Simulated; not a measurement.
**Hg₂Sb₂O₇: field gradients at two levels of theory**

Cell: a computed structure from the Materials Project (it need not be an observed phase), taken as it stands.

Space group Fd-3m:1 (No. 227); a = 10.4066 Å.

```csv
site,Wyckoff,site symmetry,x,y,z
Hg,16c,.-3m,0.6250,0.6250,0.1250
Sb,16d,.-3m,0.3750,0.1250,0.8750
O9,48f,2.mm,0.5000,0.5000,0.3051
O17,8a,-43m,0.5000,0.5000,0.0000
```

One atom of each set is listed; the run and its k-mesh use a cell of 22 atoms with edges of 7.36, 7.36, 7.36 Å.

First run. All values are calculated (DFT, PBE, plane waves and PAW, scalar-relativistic, 420 eV cutoff, Γ-centred 6×6×6 k-points, Fermi–Dirac smearing 0.05 eV), not measured.

```csv
site,V_zz (10²¹ V/m²),η
Hg,-21.6,0.00
Sb,-2.88,0.00
O9,10.87,0.55
```

Second run. The same atoms and settings, except that the functional is r2SCAN and the cutoff is 500 eV.

(1) What does the second run give?

Results:

(1) 

```json
{"site": "Hg", "V_zz": "-26.5", "η": "0.00", "change of V_zz": "-4.88"}
{"site": "Sb", "V_zz": "-2.68", "η": "0.00", "change of V_zz": "+0.20"}
{"site": "O9", "V_zz": "10.90", "η": "0.54", "change of V_zz": "+0.03"}
```

The largest change of V_zz is on Hg, from -21.6 to -26.5. In per cent, |V_zz| changes by +23 on Hg, -7 on Sb, 0 on O (all sites that start above 2). Sites without a gradient aren't listed. The first run finds no gap above 0.1 eV, the second does.

Spin–orbit coupling is left out, which by the program's warning shifts gradients at and beside heavy atoms such as Hg by some per cent, and by up to a factor of two. With these PAW files V_zz is typically within 2 to 3 % of all-electron values, but misses above 10 % occur on Sb.
For the first run: At this cell the PBE pressure is 7 GPa, so with PBE the cell would grow if it were relaxed. The entry's cell may itself be off. The largest force is 0.3 eV/Å, so the atoms aren't at the calculated equilibrium and relaxing them would move these values. The run finds no gap above 0.1 eV (a metal, or nearly one), so the gradients can move by 10 % or more with the k-mesh. Semilocal functionals make gaps too small and can close them, so the real compound need not be a metal.

Run times: of two timed runs behind this (inputs of 22 atoms), the shorter needed 69 s of wall time and the longer 2.4 min, on one thread of Arm Neoverse V1. Launch command: `dft run input.yaml --threads 1 --pin off --max-ram 2560MiB --backend cpu --events-out ev --progress --plain --runs-dir out`. The hosts were shared, so the times are rough. The program was a development build.
